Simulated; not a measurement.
A run of the program is set up as follows.

File input.yaml:

```yaml
crystal:
  lattice:
    - [0.0, 2.7342916492, 2.7342916492]
    - [2.7342916492, 0.0, 2.7342916492]
    - [2.7342916492, 2.7342916492, 0.0]
  atoms:
    - { symbol: Se, position: [0.5, 0.5, 0.5] }
    - { symbol: Mn, position: [0.0, 0.0, 0.0], spin: 4.0 }
hamiltonian:
  xc: lda
  pseudopotentials: { kind: paw }
  hubbard: { sites: [{ species: Mn, l: d, u_eff: 1.0 }] }
magnetization:
  spin_polarized: true
kpoints:
  mp_grid: { grid: [8, 8, 8] }
  band_path:
    path:
      - [[0.0, 0.0, 0.0], [0.5, 0.0, 0.5], [0.5, 0.25, 0.75], [0.375, 0.375, 0.75], [0.0, 0.0, 0.0], [0.5, 0.5, 0.5], [0.625, 0.25, 0.625], [0.5, 0.25, 0.75], [0.5, 0.5, 0.5], [0.375, 0.375, 0.75]]
      - [[0.625, 0.25, 0.625], [0.5, 0.0, 0.5]]
    npoints: 14
scf:
  occupations: { method: fermi_dirac, width: 0.05 }
  n_extra_bands: 6
output:
  forces: true
  stress: true
  eigenvalues: true
  fatbands: false
```

Potentials or basis: built-in PAW.

Run with:

```bash
$ dft run input.yaml --threads 2 --pin off --max-ram 5632MiB --backend cpu --events-out ev --progress --plain --runs-dir out
```

Problem. Estimate the net moment.

Solution. 4.82 μB per cell.

Problem. What does it give for the pressure?

Solution. -6.7 GPa.

Eigenvalues of the final occupation matrices:
```tsv
site	spin	trace	eigenvalues
site 1	1	4.94	0.98 0.98 1.00 1.00 1.00
site 1	2	0.47	0.06 0.06 0.06 0.14 0.14
```

Caveat: the magnetic or orbital state may not be the lowest; a cell with one magnetic atom can't hold antiferromagnetic order, which such compounds often take; the PAW data sets come from PBE, with cores solved anew for the run's functional, which leaves a small shift of forces and pressure. The state reached can hang on the start; a lower one may exist.

Time and hardware: the LDA+U band structure behind this (2 atoms in its input) took 6.2 s (wall time) on 2 threads of Arm Neoverse V1, with a peak memory of 0.41 GiB. The host was shared, so the time is rough. The program was a development build.
